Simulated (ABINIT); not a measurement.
Runs of ABINIT 10.8.3 (patched build) on CsH. The structure is cubic, space group Fm-3m (No. 225). Conventional cell: a = 6.376 Å, b = 6.376 Å, c = 6.376 Å, α = 90.00°, β = 90.00°, γ = 90.00°. Cs (site symmetry m-3m) is surrounded by 6 H at 3.19 Å. Around H (site symmetry m-3m) lie 6 Cs at 3.19 Å. 

```tsv
task	level	potentials or basis	cell	k mesh	cutoff (eV)	smearing	bands in the sums	one-shot functional	stop of the response cycle (tolvrs)	acoustic sum rule (asr)	cutoff of the screening (Ha)	mesh quality	gap on the mesh (eV)	pressure (GPa)	relaxed volume (Å³/atom)
one-shot levels of the hybrid B3LYP	LDA	PseudoDojo NC SR LDA v0.4.1 standard	as given	4 × 4 × 4	762	fixed	13	B3LYP	-	-	-	coarse	1.95	-	-
phonons	LDA	PseudoDojo NC SR LDA v0.4.1 standard	as given	4 × 4 × 4, with 4 shifts	762	fixed	-	-	1e-10	1	-	not flagged	-	-1.3	-
single point	LDA	PseudoDojo NC SR LDA v0.4.1 standard	as given	5 × 5 × 5	762	fermi-dirac 0.05 eV	-	-	-	-	-	not flagged	2.48	-1.3	-
relaxation of cell and atoms	LDA	JTH PAW LDA v2.0	relaxed	5 × 5 × 5	707	fermi-dirac 0.05 eV	-	-	-	-	-	not flagged	2.35	0.0	28.58
single point	PBEsol	PseudoDojo NC SR PBEsol v0.4 stringent	as given	5 × 5 × 5	871	fermi-dirac 0.05 eV	-	-	-	-	-	not flagged	2.64	-0.6	-
single point	PBEsol	PseudoDojo NC SR PBEsol v0.4.1 standard	as given	5 × 5 × 5	980	fermi-dirac 0.05 eV	-	-	-	-	-	not flagged	2.64	-0.5	-
relaxation of cell and atoms	LDA	PseudoDojo NC SR LDA v0.4.1 standard	relaxed	5 × 5 × 5	1007	fermi-dirac 0.05 eV	-	-	-	-	-	not flagged	(a)	0.0	(b)
```

Alike in all rows: no spin polarisation.

Fill in the values left out.

(a) 2.34; (b) 28.27.

Caveats: some runs use coarse meshes; spin-orbit coupling is left out, which moves the levels of the heavy elements (some runs); an odd mesh through Γ misses points on the zone boundary, where band edges often lie (some runs); the volume moved by -12 % from the deposited cell, more than functionals usually miss (some runs); the volume moved by -13 % from the deposited cell, more than functionals usually miss (some runs).

A k mesh can miss the band edges, and the runs leave out spin-orbit coupling on Cs.

Not every run made on this cell is shown here.

Timing: 7 timed runs behind this took 6.8 to 86 s of wall time each (median 13 s), on 1 to 4 threads or MPI ranks of various AMD EPYC, Arm Neoverse and Intel Xeon processors. For example: LDA single point (2 atoms), 6.8 s on 4 MPI ranks; PBEsol single point (2 runs, 2 atoms), 11 to 13 s each on one thread; LDA cell relaxation (2 runs, 2 atoms), 20 to 46 s each on 4 MPI ranks; LDA phonon run, 86 s on 4 MPI ranks. The times give a sense of scale, and aren't a controlled comparison. The hosts were shared with other jobs.
